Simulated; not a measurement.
## Random displacements in ZrPbO₃

Method: DFT r2SCAN, scalar-relativistic, plane waves, PAW. The runs took a 500 eV cutoff, a Γ-centred 6×6×6 mesh and Gaussian smearing (0.05 eV). Spin–orbit coupling is left out, which matters for the heavy elements here. No spin polarisation. Energies are free energies at this smearing, counted from the undisturbed cell; pressure is positive in compression.

The starting cell (relaxed at this level; it needn't be the usual structure):

```yaml
crystal:
  lattice:
    - [4.15955, 0.00000, 0.00000]
    - [0.00000, 4.15955, 0.00000]
    - [0.00000, 0.00000, 4.15955]
  atoms:
    - { symbol: Zr, position: [0.00000, 0.00000, 0.00000] }
    - { symbol: Pb, position: [0.50000, 0.50000, 0.50000] }
    - { symbol: O, position: [0.50000, 0.00000, 0.00000] }
    - { symbol: O, position: [0.00000, 0.00000, 0.50000] }
    - { symbol: O, position: [0.00000, 0.50000, 0.00000] }
```

The atoms are displaced (Å, in the unstrained cell):

```tsv
atom	ux	uy	uz
Zr1	0.214	-0.037	-0.019
Pb2	-0.022	-0.002	0.288
O3	0.041	0.069	0.044
O4	0.098	-0.090	-0.407
O5	-0.330	0.060	0.094
```

Strain (Voigt, engineering shear): (-0.0570, 0.0527, 0.0070, -0.0551, 0.0197, 0.0076).

Q: What are the energy change, the stress and the forces?

A: ΔE = 564.1 meV/atom; stress (xx, yy, zz, yz, xz, xy; compression positive) (31.42, -0.81, 24.75, 2.21, -1.97, 1.30) GPa; gap on the mesh 2.16 eV.
```
atom Fx (eV/Å) Fy Fz
 Zr1      -5.15   0.63  -6.19
 Pb2       1.03  -0.29  -0.30
  O3       3.71   0.64  -1.76
  O4      -0.45  -0.02  10.09
  O5       0.86  -0.97  -1.84
```

Symmetry holds off the tilts and polar distortions that many cubic perovskites undergo.

Cost: 1 run of about 0.43 core-minutes, on Oxide Virtual Turin-like Processor (Zen 5) (shared hosts).